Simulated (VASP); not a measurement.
# What a plain VASP input misses: deformation potentials

Plain means here: quick settings. The error is the difference from a run with the tightest settings of the same material. Wanted: gap against ln V within 0.1 eV. Functional: PBE.

| Material | Gap against ln V: error (eV) | Worst error over its tolerance |
|---|---|---|
| ZnS (F-43m) | 0.40 | 4 |
| ZnS (P6_3mc) | 0.18 | 1.8 |
| CdSe (F-43m) | 0.61 | 6.1 |
| AlN (P6_3mc) | 0.14 | 1.4 |
| GaN (P6_3mc) | 0.83 | 8.3 |
| CaSe (F-43m) | 0.14 | 1.4 |

6 of the 6 plain inputs miss the tolerance; the largest miss is GaN (P6_3mc), at 8.3 times it.

## A tuned input: GaN (P6_3mc), deformation potentials

PBE, strained cells; PAW potentials Ga_d, N (PBE set).

INCAR.step1:
```
SYSTEM = GaN
PREC = Accurate ; ENCUT = 600
EDIFF = 1E-7 ; ISMEAR = 0
SIGMA = 0.05 ; ALGO = Normal
LREAL = .False. ; LASPH = .True.
NELM = 100 ; LWAVE = .False.
LCHARG = .False. ; IBRION = 2
NSW = 30 ; ISIF = 3
EDIFFG = -0.005 ; KPAR = 4
```

INCAR.step2, as INCAR.step1 but for:
```
- ENCUT = 600
- EDIFF = 1E-7
- NSW = 30
- ISIF = 3
+ ENCUT = 500
+ EDIFF = 1E-6
+ NSW = 15
```

KPOINTS.step1:
```
k-points
0
Gamma
  8 8 5
```

KPOINTS.step2:
```
Automatic mesh
0
Gamma
  4 4 2
  0 0 0
```

POSCAR.step1:
```
GaN
1.0
    3.1800000000      0.0000000000      0.0000000000
   -1.5900000000      2.7539607800      0.0000000000
    0.0000000000      0.0000000000      5.1660000000
Ga N
2 2
Direct
    0.6666666700      0.3333333300      0.5000000000
    0.3333333300      0.6666666700      0.0000000000
    0.6666666700      0.3333333300      0.8750000000
    0.3333333300      0.6666666700      0.3750000000
```

POSCAR.step2:
```
GaN
1.0
    3.2180597475      0.0000000000      0.0000000000
   -1.6090298737      2.7869214880      0.0000000000
    0.0000000000      0.0000000000      5.2433446359
Ga N
2 2
Direct
    0.6666666700      0.3333333300      0.4991514670
    0.3333333300      0.6666666700      0.9991514670
    0.6666666700      0.3333333300      0.8758485330
    0.3333333300      0.6666666700      0.3758485330
```

POSCAR.step3:
```
GaN
1.0
    3.2811749818      0.0000000000      0.0000000000
   -1.6405874909      2.8415808843      0.0000000000
    0.0000000000      0.0000000000      5.3461814231
Ga N
2 2
Direct
    0.6666666700      0.3333333300      0.4991514670
    0.3333333300      0.6666666700      0.9991514670
    0.6666666700      0.3333333300      0.8758485330
    0.3333333300      0.6666666700      0.3758485330
```

POSCAR.step4:
```
GaN
1.0
    3.1523666256      0.0000000000      0.0000000000
   -1.5761833128      2.7300295758      0.0000000000
    0.0000000000      0.0000000000      5.1363075685
Ga N
2 2
Direct
    0.6666666700      0.3333333300      0.4991514670
    0.3333333300      0.6666666700      0.9991514670
    0.6666666700      0.3333333300      0.8758485330
    0.3333333300      0.6666666700      0.3758485330
```

Commands (each step's output is kept before the next begins):
```
cat potpaw_PBE.64/Ga_d/POTCAR potpaw_PBE.64/N/POTCAR > POTCAR
cp INCAR.step1 INCAR
cp KPOINTS.step1 KPOINTS
cp POSCAR.step1 POSCAR
mpirun -np 8 vasp_std > vasp.out
rm WAVECAR CHG
cp INCAR.step2 INCAR
cp KPOINTS.step2 KPOINTS
cp POSCAR.step2 POSCAR
mpirun -np 8 vasp_std > vasp.out
rm WAVECAR CHG
cp POSCAR.step3 POSCAR
mpirun -np 8 vasp_std > vasp.out
rm WAVECAR CHG
cp POSCAR.step4 POSCAR
mpirun -np 8 vasp_std > vasp.out
```

Time and hardware: 6 timed runs behind this (PBE relaxation; inputs of 2 to 4 atoms) took 5.2 to 23 min of wall time each (median 8.9 min), on 4 to 8 MPI ranks of various AMD EPYC and Intel Xeon processors. The hosts were shared with other jobs, which can slow a run.
